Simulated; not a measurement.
This script for a displacement scan with seeded SCF runs of GaSb, space group F-43m with the Python package of the program (0.2.0) holds a mistake.

The script, `gasb_walk.py`:
```python
"""Move one atom of GaSb step by step, each SCF seeded by the last."""

import dft as az
import numpy as np
import pandas as pd

KSPACING = 0.5
FILLING = "Fixed"

lattice = az.Lattice.of(
    (0.0, 3.059, 3.059),
    (3.059, 0.0, 3.059),
    (3.059, 3.059, 0.0),
)
sites = [
    ("Ga", (0.0, 0.0, 0.0)),
    ("Sb", (0.25, 0.25, 0.25)),
]
structure = az.Crystal(lattice=lattice)
for symbol, position in sites:
    structure = structure.atom(symbol, position)

start = np.array(structure.resolved().sites[0].position)
previous, rows = None, []
for step in range(5):
    target = start + step * 0.015 * np.eye(3)[2]
    base = (
        structure.move(0, to=target).calculation()
        .kpoints(spacing=KSPACING)
        .occupations(FILLING)
        .functional(az.Functional.LDA)
        .forces()
    )
    session = base.session()
    if previous is not None:
        session.seed_next_step(previous)
    previous = session.plan(retain="density").execute()
    r = previous.report
    shift = float(np.linalg.norm((target - start) @ np.array(r["lattice"]["cell_ang"])))
    rows.append((step, shift, r["lagrangian_ev"], float(np.linalg.norm(r["forces_ev_ang"][0])), r["n_iterations"], r["n_symmetry_ops"]))
rows = [(row[0], row[1], 1000 * (row[2] - rows[0][2]), *row[3:]) for row in rows]
print(pd.DataFrame(rows, columns=["step", "moved A", "dE meV", "force on it eV/A", "iterations", "symmetry operations"]).round(4).to_string(index=False))
```

`python gasb_walk.py` gives:
```text
DeckWarning: basis.ecutwfc = 420 eV, auto-derived from the records' recommended cutoffs: set by Ga (normal level)
RunWarning: a fill by count may have filled part of one level: at k-index 0 the highest filled band, 7.426604 eV, and the lowest empty band, 7.426604 eV, stand 3.553e-15 eV apart, within the solve's [...]
RunWarning: iter 1: σ=0 fill of 14 bands saw a band overlap (occupied 7.4650 eV > unoccupied 7.3466 eV) — on an unconverged iterate often a transient of an unconverged empty band; one that stands at [...]
RunWarning: the bands overlap at the fill by count (14 filled at each k-point of a channel): the highest filled level, 7.462355 eV at k-index 0, stands 0.1191 eV over the lowest empty one, 7.343210 [...]
 step  moved A   dE meV  force on it eV/A  iterations  symmetry operations
    0   0.0000   0.0000            0.0000           6                   24
    1   0.0649  10.9256            0.4341           6                    2
    2   0.1298  55.5021            0.9741           6                    2
    3   0.1947 134.3873            1.5436           6                    2
    4   0.2596 248.1257            2.1535           6                    2
```
(Warnings from the package without file and line, shortened, repeats left out.)

No error stopped it. What is wrong with the input all the same?

The fault: fixed occupations, though the bands overlap at this level of theory. The change:

```diff
--- before
+++ after
@@ -7,3 +7,4 @@
 KSPACING = 0.5
-FILLING = "Fixed"
+FILLING = "fermi_dirac"
+WIDTH_EV = 0.1
 
@@ -29,3 +30,3 @@
         .kpoints(spacing=KSPACING)
-        .occupations(FILLING)
+        .occupations(FILLING, width=WIDTH_EV)
         .functional(az.Functional.LDA)
```

With that change:

`python gasb_walk.py` gives:
```text
DeckWarning: basis.ecutwfc = 420 eV, auto-derived from the records' recommended cutoffs: set by Ga (normal level)
 step  moved A   dE meV  force on it eV/A  iterations  symmetry operations
    0   0.0000   0.0000            0.0000           9                   24
    1   0.0649  13.8847            0.4387           7                    2
    2   0.1298  57.7041            0.9379           7                    2
    3   0.1947 133.6077            1.4755           7                    2
    4   0.2596 241.8757            2.0492           7                    2
```
(Warnings from the package without file and line.)

What to keep in mind:
- Of the deposited cell: the entry's cell lengths or inner coordinates differ somewhat from later room-temperature determinations.
- The starting cell is as deposited in a crystallographic database; the results hold for this polymorph, which needn't be the stable one.
- The first step keeps the crystal's symmetry; the moved atom lowers it.
- Run time: 7 s on 1 thread of Intel(R) Xeon(R) CPU @ 2.60GHz (Ice Lake) (shared host), peak memory 0.47 GiB.

(Lines on the test bed's own set-up are left out of the output.)
